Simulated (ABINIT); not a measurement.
# WO3 in ABINIT: the effect of functional

WO3:

```
W O
1.0
     3.80620    0.00000    0.00000
     0.00000    3.80620    0.00000
     0.00000    0.00000    3.80620
W O
1 3
Direct
  0.00000 0.00000 0.00000
  0.50000 0.00000 0.00000
  0.00000 0.50000 0.00000
  0.00000 0.00000 0.50000
```

The cell comes from a database or a generator and needn't be the stable form of this composition.

Alike in all runs:

| Item | Value |
| --- | --- |
| Program | ABINIT 10.8.3 (patched build) |
| Task | single point |
| Potentials or basis | JTH PAW PBE v2.0 |
| Cutoff | 762 eV |
| k mesh | 7 × 7 × 7 |
| Occupations | fermi-dirac, width 0.05 eV |
| Spin | no spin polarisation |

Question: One run gave: gap on the mesh 0.68 eV; pressure 4.0 GPa. Which functional did it use?
A. PBEsol
B. RPBE
C. PW91
D. revPBE
E. BLYP

Answer: C.

```csv
functional,gap on the mesh (eV),pressure (GPa)
LDA,0.56,-5.0
PBEsol,0.60,-0.2
RPBE,0.71,8.2
BLYP,0.72,8.3
AM05,0.60,0.0
revPBE,0.70,7.3
PW91,0.68,4.0
WC,0.62,0.0
```

Caveats: the PAW data sets were made with another functional, which shifts forces and pressure a little; spin-orbit coupling is left out, which moves the levels of the heavy elements; an odd mesh through Γ misses points on the zone boundary, where band edges often lie; the atomic spheres overlap.

Runs at the PBE level aren't shown here.

Run times: 8 timed runs behind this (inputs of 4 atoms) took 40 to 57 s of wall time each (median 48 s), on one thread of Arm Neoverse V2. Among them: LDA single point, 40 s; RPBE single point, 41 s; WC single point, 45 s; PBEsol single point, 50 s; PW91 single point, 56 s; AM05 single point, 57 s. Launch command: `abinit run.abi > log 2>&1`. This isn't a like-for-like benchmark. The hosts were shared, so the times are rough.
